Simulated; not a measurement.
Crystal: CuPt.

```xyz
2
Lattice="1.3623 0.7865 4.2445 -1.3623 0.7865 4.2445 0.0000 -1.5730 4.2445" Properties=species:S:1:pos:R:3 pbc="T T T"
Pt    0.0000    0.0000    6.3667
Cu    0.0000    0.0000    0.0000
```

The cell comes from a database or a generator and needn't be the stable form of this composition.

* Program: an electronic-structure code
* Task: relaxation of cell and atoms
* Functional: RPBE
* Dispersion: D4
* Potentials or basis: built-in PAW
* Cutoff: 420 eV (not typed: the program's choice for these potentials)
* k mesh: 11 × 11 × 11
* Occupations: fermi-dirac, width 0.05 eV
* Spin: no spin polarisation

At the start: volume 13.64 Å³/atom.

Where does the relaxation end?

It ends after 5 steps and the volume is 13.44 Å³/atom (-1.5 %); space group R-3m (No. 166, to 0.05 Å).

Step by step:
```csv
step,energy change (eV),largest force (eV/Å),volume (Å³)
1,0.0000,0.0000,27.29
2,-0.0039,0.0000,26.70
3,-0.0046,0.0000,26.88
4,-0.0046,0.0000,26.88
5,-0.0043,0.0000,26.88
```

Final structure:
```
CELL_PARAMETERS angstrom
1.35434 0.78193 4.22981
-1.35434 0.78193 4.22981
0.00000 -1.56385 4.22981
ATOMIC_POSITIONS crystal
Pt 0.50000 0.50000 0.50000
Cu 0.00000 0.00000 0.00000
```

Caveat: the plane-wave basis is chosen anew once the cell has moved, so the energies of steps on either side of that aren't comparable; pairwise dispersion overbinds metals, which lowers pressure and volume; the PAW data sets come from PBE, with cores solved anew for the run's functional, which leaves a small shift of forces and pressure.

Timing: the RPBE+D4 cell relaxation behind this (2 atoms in its input) took 36 s on 2 threads of Intel Xeon at 2.5 GHz (Skylake/Cascade Lake), with a peak memory of 0.43 GiB. Command: `dft run input.yaml --threads 2 --pin off --max-ram 5632MiB --backend cpu --events-out ev --progress --plain --runs-dir out`. The host was shared, so the time is rough. The program was a development build.
